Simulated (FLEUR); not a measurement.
# CaS (Oldhamite) under changes of volume

One of the cells (22.979 Å³/atom); the others are scaled copies at fixed shape and fractional positions:

```xyz
2
Lattice="0.0000 2.8430 2.8430 2.8430 0.0000 2.8430 2.8430 2.8430 0.0000" Properties=species:S:1:pos:R:3 pbc="T T T"
Ca    0.0000    0.0000    0.0000
S     2.8430    2.8430    2.8430
```

| Quantity | Value |
| --- | --- |
| Program | FLEUR MaX-R8.1 (later development tree) |
| Functional | LDA |
| Potentials or basis | all-electron |
| Basis | FLAPW |
| Kmax | 4.34 1/bohr |
| k mesh | 8 × 8 × 8 |
| Occupations | fermi-dirac, width 0.05 eV |
| Spin | no spin polarisation |

```csv
volume (Å³/atom),energy over the lowest point (meV/atom),gap on the mesh (eV)
21.600,0.00,1.98
22.060,2.71,2.04
22.979,?,?
23.898,46.39,2.23
24.358,63.90,2.27
```

Question: What does the run at 22.979 Å³/atom give?

Answer: Energy over the lowest point 18.68 meV/atom; gap on the mesh 2.14 eV.

Worked out: A Birch-Murnaghan fit of order 2 (a polynomial in V^(-2/3)) to the other rows has its minimum at 21.51 Å³/atom, just outside them, with B0 = V·E''(V) = 67 GPa. It gives 18.68 meV/atom at 22.979 Å³/atom, against the run's 18.68. A straight line through the other rows of the gap, of slope 2.4 eV per unit of ln V, gives 2.13 eV, against the run's 2.14.

Energies are extrapolated to zero smearing.

A mesh can miss the band edges.

Timing: 5 timed runs behind this (LDA equation of state; inputs of 2 atoms) needed 36 to 49 s of wall time each (median 46 s), on one thread of Arm Neoverse V1. Launch command: `inpgen -f crystal.txt -profile fastHighL; fleur_MPI`. The hosts were shared with other jobs.
